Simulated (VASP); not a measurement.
# AlP: core levels with PBE

**Measured values to compare with.**

A printed reference work, data compilation reports, for a bulk crystal of AlP at 4.2 K: band gap 2.505 eV (indirect).

The system is AlP.

```
P Al
1.0
     0.00000    2.72550    2.72550
     2.72550    0.00000    2.72550
     2.72550    2.72550    0.00000
P Al
1 1
Cartesian
  4.0882 4.0882 4.0882
  0.0000 0.0000 0.0000
```

```
Program                : VASP 6.6.1
Task                   : core levels
Functional             : PBE
Potentials or basis    : VASP PAW PBE potentials, release 64 (P, Al)
Cutoff                 : 520 eV
k mesh                 : 8 × 8 × 8
Occupations            : gaussian, width 0.02 eV
Spin                   : no spin polarisation
Further INCAR settings : ALGO = Normal; EDIFF = 1e-07
```

```yaml
Pressure: 2.6 GPa
Band_gap_on_the_k_mesh: 1.57 eV, indirect (least direct gap 3.35 eV)
```

Levels at points of the mesh, in eV from the valence-band top:
| k point | band 2 | band 3 | band 4 | band 5 | band 6 | band 7 |
| --- | --- | --- | --- | --- | --- | --- |
| (0.00, 0.00, 0.00) | 0.00 | 0.00 | 0.00 | 3.35 | 4.57 | 4.57 |
| (0.50, 0.00, 0.00) | -5.55 | -0.77 | -0.77 | 2.83 | 4.82 | 4.82 |
| (0.50, 0.50, 0.00) | -5.32 | -2.11 | -2.11 | 1.57 | 2.47 | 11.12 |

Core levels (eV, on the scale of the bands):
| atom | levels |
| --- | --- |
| 1 P | 1s -2071.7, 2s -162.1, 2p -112.6 |
| 2 Al | 1s -1500.5, 2s -97.8, 2p -59.2 |

It took 9.3 s on 1 thread of Intel(R) Xeon(R) Platinum 8559C (Emerald Rapids) (shared host), peak memory 0.15 GiB.

A measured gap of AlP is 2.505 eV (indirect; 4.2 K; a printed reference work, data compilation); the calculated 1.57 eV misses it by -0.94 eV. The value is that of PBE on a finite k mesh, which can miss the band edges, without temperature or zero-point motion. Semilocal functionals fall short of measured gaps as a rule.
